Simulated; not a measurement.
MnS:

```
CELL_PARAMETERS angstrom
0.00000 2.47346 2.47346
2.47346 0.00000 2.47346
2.47346 2.47346 0.00000
ATOMIC_POSITIONS crystal
Mn 0.00000 0.00000 0.00000
S 0.75000 0.75000 0.75000
```

The cell is a database's computed one.

Base run:

- Program: an electronic-structure code
- Functional: PBEsol
- Potentials or basis: built-in PAW
- Cutoff: 420 eV (not typed: the program's choice for these potentials)
- k mesh: 8 × 8 × 8
- Occupations: fermi-dirac, width 0.05 eV
- Spin: collinear spin, ferromagnetic start
- Starting moments: [5.0, 0.0] μB
- Fixed moment: 5 μB

Its results: pressure 53.0 GPa; site moments Mn +3.72; S +0.25 μB.

The run is repeated on the same cell with these changes: fixed moment from 5 μB to 4 μB; moments at the start from [5.0, 0.0] to [4.0, 0.0]. What comes out?

Pressure 32.4 GPa; site moments Mn +3.18; S +0.11 μB.

Caveats: the pressure on the cell as given is tens of GPa; the total moment is fixed, so each spin has its own Fermi level; a cell with one magnetic atom can't hold antiferromagnetic order, which such compounds often take; the PAW data sets come from PBE, with cores solved anew for the run's functional, which leaves a small shift of forces and pressure; the thresholds are loose for stress.

Time and hardware: of two timed runs behind this (PBEsol single point; inputs of 2 atoms), the shorter took 2 s of wall time and the longer 2.8 s, on 2 threads of Arm Neoverse V1. Launch command: `dft run input.yaml --threads 2 --pin off --max-ram 5632MiB --backend cpu --events-out ev --progress --plain --runs-dir out`. The hosts were shared with other jobs. The program was a development build.
